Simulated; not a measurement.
**Two runs on SnSb**

The cell is COD entry 9008724, as deposited and not checked against the literature; nothing was relaxed. The listed cell was then made from it by scaling, straining or moving an atom.

First run: DFT, PBE, all-electron PAW with datasets made for the crystal, scalar-relativistic.

Command: `dft run input.yaml --threads 1 --pin off --max-ram 2048MiB --backend cpu --events-out ev --progress --plain --runs-dir out` The run took 18 s on 1 thread of Arm Neoverse V1 (shared host), peak memory 0.58 GiB.

```yaml
crystal:
  lattice:
    - [-0.0229875, 3.065, 3.065]
    - [3.065, -0.0229875, 3.065]
    - [3.0420125, 3.0420125, 0.0]
  atoms:
    - { symbol: Sn, position: [0.0, 0.0, 0.0] }
    - { symbol: Sb, position: [0.5, 0.5, 0.5] }
kpoints:
  mp_grid: { grid: [9, 9, 9] }
scf:
  occupations: { method: fermi_dirac, width: 0.03 }
hamiltonian:
  xc: pbe
  pseudopotentials: { kind: all_electron, datasets: crystal }
output:
  forces: true
  stress: true
  eigenvalues: true
  efg: { contact_densities: true }
```

Result: converged; pressure 1.63 GPa; 9 SCF iterations.

No spin–orbit coupling, which matters for the heavy atoms here.

The input is then changed:

```diff
@@ -7,8 +7,10 @@
     - { symbol: Sn, position: [0.0, 0.0, 0.0] }
     - { symbol: Sb, position: [0.5, 0.5, 0.5] }
+  symmetry: { detect: false }
 kpoints:
   mp_grid: { grid: [9, 9, 9] }
 scf:
   occupations: { method: fermi_dirac, width: 0.03 }
+  n_extra_bands: 4
 hamiltonian:
   xc: pbe
```

Problem. What does the second run give?

Solution. It converged; pressure 1.63 GPa; 9 SCF iterations.
